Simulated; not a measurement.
This script makes an equation of state with a fit of LaScO₃, space group Pm-3m with the program through its Python package.

`lasco3_eos.py`:
```python
"""Equation of state of LaScO3."""

import dft as az
import numpy as np
from scipy.optimize import curve_fit

VECTORS = np.array([
    [4.078908, 0.0, 0.0],
    [0.0, 4.078908, 0.0],
    [0.0, 0.0, 4.078908],
])
SITES = [
    ("La", (0.0, 0.0, 0.0)),
    ("Sc", (0.5, 0.5, 0.5)),
    ("O", (0.0, 0.5, 0.5)),
    ("O", (0.5, 0.0, 0.5)),
    ("O", (0.5, 0.5, 0.0)),
]


def build(cell):
    crystal = az.Crystal(lattice=az.Lattice.of(cell))
    for symbol, position in SITES:
        crystal = crystal.atom(symbol, position)
    return crystal

def vinet(v, e0, v0, b0, b1):
    eta = (v / v0) ** (1 / 3)
    return e0 + 2 * b0 * v0 / (b1 - 1) ** 2 * (2 - (5 + 3 * b1 * (eta - 1) - 3 * eta) * np.exp(-1.5 * (b1 - 1) * (eta - 1)))

# scale the volume, keep shape and fractions
volumes, energies = [], []
for scale in np.linspace(0.95, 1.07, 5):
    cell = VECTORS * scale ** (1 / 3)
    calc = (
        build(cell).calculation()
        .pseudopotentials("paw")
        .functional("pbe")
        .basis(470)
        .occupations("fixed")
        .kpoints(4, 4, 4)
    )
    data = calc.run(threads=1).report
    volumes.append(abs(np.linalg.det(cell)) / len(SITES))
    energies.append(data["free_energy_ev"] / len(SITES))
    print(f"V = {volumes[-1]:8.4f} A^3/atom  F = {energies[-1]:.5f} eV/atom")

guess = (min(energies), volumes[int(np.argmin(energies))], 0.5, 4.5)
(e0, v0, b0, b1), _ = curve_fit(vinet, np.array(volumes), np.array(energies), p0=guess, maxfev=20000)
print(f"Vinet fit: V0 = {v0:.4f} A^3/atom, B0 = {160.21766 * b0:.1f} GPa, B1 = {b1:.2f}")
print("largest residual", round(1000 * float(np.abs(vinet(np.array(volumes), e0, v0, b0, b1) - energies).max()), 3), "meV/atom")
```

Its results, one of them left out:

| V (Å³/atom) | F less the lowest row shown (meV/atom) |
| --- | --- |
| 12.894 | 12.78 |
| 13.301 | 0.00 |
| 13.708 | 0.23 |
| 14.115 | 11.56 |
| 14.523 | ? |

What is the missing energy at 14.523 Å³ an atom?

A third-order Birch-Murnaghan fit, E = E0 + (9 V0 B0 / 16) [(t - 1)³ B' + (t - 1)² (6 - 4t)] with t = (V0/V)^(2/3), through the 4 rows shown gives V0 = 13.494 Å³, B0 = 157.0 GPa, B' = 4.25 and E0 = -1.39 meV. At V = 14.523 Å³, t = 0.95222, and the fit extrapolates to 32.37 meV. The run gave 32.31 meV, a miss of 0.06 meV.

Spin is left out of this run. The structure comes from a database of computed cells and needn't be a stable or known phase.

Run times: 6 timed runs behind this (inputs of 5 atoms) needed 0.55 to 4.3 s of wall time each (median 0.66 s), on one thread (processor not recorded). The program was a development build.
